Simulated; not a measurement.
# Structures of AlIn: which is lowest?

Plane-wave DFT with scalar-relativistic PAW potentials, cutoff 420 eV, Γ-centred meshes chosen by cell and gap, Gaussian smearing with energies taken to zero width. Every cell was relaxed (cell and atoms) in a run of its own, within the symmetry of its start. Functional: PBEsol.

Relaxed structures (starts from databases or built by putting these elements on another compound's sites):
A. R-3m, 2 atoms in the computed cell, a = 3.114 Å, c = 15.147 Å; sites (symmetry × multiplicity) Al -3m × 3, In -3m × 3; start: built
B. C2/m, 2 atoms in the computed cell, a = 5.580 Å, b = 3.107 Å, c = 5.282 Å, β = 112.3°; sites (symmetry × multiplicity) Al 2/m × 2, In 2/m × 2; start: built

Q: Rank them by energy. Could pressure change the order?

A:
| structure | group | E − E(lowest) (meV/atom) | V (Å³/atom) | gap on mesh (eV) |
| --- | --- | --- | --- | --- |
| B | C2/m | 0.0 | 21.19 | 0.00 |
| A | R-3m | 1.9 | 21.20 | 0.00 |

B and A are level within the 5 meV/atom that separate runs leave open. The two lowest differ in volume by under 3 %, too little for a first-order estimate of what pressure does to that pair (other pairs aren't weighed here). Other structures may lie lower than all of these, and vibrations aren't counted.

Of two timed runs behind this (PBEsol cell relaxation; inputs of 2 atoms), the shorter needed 73 s of wall time and the longer 98 s, on one thread (processor not recorded). The program was a development build.
